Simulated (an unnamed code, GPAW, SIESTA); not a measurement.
## TiTeSe: programs and potentials compared

```xyz
3
Lattice="3.6851 0.0000 0.0000 -1.8426 3.1914 0.0000 0.0000 0.0000 6.6348" Properties=species:S:1:pos:R:3 pbc="T T T"
Te    1.8426    1.0638    1.6698
Se    0.0000    2.1276    5.1062
Ti    0.0000    0.0000    6.4935
```

The cell comes from a database or a generator and needn't be the stable form of this composition.

Alike in all runs: task band structure; functional PBEsol; k mesh 8 × 8 × 4; occupations fermi-dirac, width 0.05 eV; no spin polarisation; no spin-orbit coupling. Pressure is positive in compression and, in plane waves, holds the error of the finite cutoff.

| program and potentials | plane-wave cutoff (eV) | notes | pressure (GPa) | largest force (eV/Å) |
| --- | --- | --- | --- | --- |
| unnamed code, all-electron LAPW, scalar-relativistic | - | - | ? | ? |
| GPAW, PAW data sets generated for this functional | 600 | 8 valence electrons an atom on average | -2.82 | 0.073 |
| SIESTA, files PseudoDojo sr-pbesol-0.4.1-standard, DZP (energy shift 0.003 Ry; two zetas on semicore shells) | - | atomic basis; 14.67 valence electrons an atom on average | -1.40 | 0.190 |

**Question.** Estimate from the other rows what the run with the unnamed code, all-electron LAPW, scalar-relativistic gave.

**Answer.** Pressure -2.65 GPa; largest force 0.104 eV/Å. The other rows, which needn't bracket it: pressure -2.82 to -1.40; largest force 0.073 to 0.190.

Wall times with 3 atoms in the input: PBEsol band structure in the unnamed code, 25 s on 2 threads of Arm Neoverse V2. The times give a sense of scale. The hosts were shared, so the times are rough. The unnamed code was a development build.
